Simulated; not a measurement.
**Tl3BS3: input and output**

input.yaml

```yaml
crystal:
  lattice:
    - [5.515176, 0.0, 0.0]
    - [0.0, 9.825807, 0.0]
    - [-0.95847, 0.0, 6.709347]
  atoms:
    - { symbol: S, position: [0.6772, 0.25, 0.4384] }
    - { symbol: S, position: [0.3228, 0.75, 0.5616] }
    - { symbol: Tl, position: [0.7298, 0.5553, 0.329] }
    - { symbol: Tl, position: [0.2702, 0.0553, 0.671] }
    - { symbol: Tl, position: [0.2702, 0.4447, 0.671] }
    - { symbol: Tl, position: [0.7298, 0.9447, 0.329] }
    - { symbol: B, position: [0.396, 0.25, 0.254] }
    - { symbol: B, position: [0.604, 0.75, 0.746] }
    - { symbol: S, position: [0.2461, 0.0858, 0.1722] }
    - { symbol: S, position: [0.7539, 0.5858, 0.8278] }
    - { symbol: S, position: [0.7539, 0.9142, 0.8278] }
    - { symbol: S, position: [0.2461, 0.4142, 0.1722] }
    - { symbol: Tl, position: [0.8232, 0.25, 0.9746] }
    - { symbol: Tl, position: [0.1768, 0.75, 0.0254] }
  symmetry: { tolerance: 0.0003 }
kpoints:
  mp_grid: { grid: [5, 3, 4], shift: [0, 0, 0] }
  band_path:
    path:
      - [0.0, 0.0, 0.0]
      - [0.0, 0.5, 0.0]
      - [0.0, 0.5, 0.5]
      - [0.0, 0.0, 0.5]
      - [0.0, 0.0, 0.0]
      - [-0.5, 0.0, 0.5]
      - [-0.5, 0.5, 0.5]
      - [0.0, 0.5, 0.0]
      - [-0.5, 0.5, 0.0]
      - [-0.5, 0.0, 0.0]
      - [0.0, 0.0, 0.0]
    npoints: 6
magnetization:
  spin_polarized: false
scf:
  occupations: { method: fermi_dirac }
  lower_state_search: "off"
  max_iter: 200
hamiltonian:
  pseudopotentials: { kind: paw }
  xc: pbe
basis:
  ecutwfc: 420
  fft_grid_basis: typed
output:
  forces: true
  stress: true
  eigenvalues: true
  populations: true
  elf: true
  write_potential: true
  volumetric_format: npy
  dos:
    e_range: [-12, 8]
    de: 0.05
    projected: { site_lists: { B: [B], S: [S], Tl: [Tl] } }
checkpoint:
  read: saved_state
```

The run starts from an earlier solution of this cell. 

Output (shortened):

```
Pseudopotentials: kind: paw
Pseudopotential: S, paw, valence charge 6, recommended cutoff 420 eV (normal), S.paw
Pseudopotential: Tl, paw, valence charge 13, recommended cutoff 420 eV (normal), Tl.paw
Pseudopotential: B, paw, valence charge 3, recommended cutoff 420 eV (normal), B.paw
Functional definition: PBE
  exchange = pbe_x(kappa = kappa, mu = beta*pi^2/3)
  correlation = pbe_c(beta = beta)
Crystal: 14 atoms, lattice volume = 363.587 Å³
Basis set: ecut = 420 eV, 7123 PW (Γ), exchange–correlation on 80×144×96 points (8 copies of the dense FFT grid, shifted against one another)
Bands: 74, of which v1, the nominal top of the filled ones, is band 60 counted from 1 (59 counted from 0)
Symmetry: 4 space group operations
Space group: P21/m (ITA 11), of the structure as read, at distance tolerance 2.1e-3 Å
k-points: 22 of 60
Initial density: read from a saved state, or passed on in memory by an earlier SCF of this step, an earlier step, the calling program or the single point that the run made first
Functional: x = pbe(κ = 0.804, μ = 0.2195), c = pbe(β = 0.0667)
Free energy (F): -74394.9289 eV
Harris-Foulkes:  -74394.9289 eV  (|F-HF|=1.48e-8)
Internal energy: -74394.9282 eV  (E = F + TS)
E sigma→0 (E₀):  -74394.9286 eV
Entropy (-TS):   -0.0007 eV (-0.049 meV/atom)
Fermi energy:    6.5418 eV
--- Stress (GPa, compression-positive) ---
       -0.0708       0.0000      -0.5810
        0.0000      -0.7673       0.0000
       -0.5810       0.0000      -0.1699
  P = ⅓ Tr σ = -0.3360 GPa (-3.360 kbar)
```

Origin: a database entry at a rescaled volume.

Run time: the run behind this (14 atoms in its input) took 78 s on one thread (processor not recorded). The program was a development build.
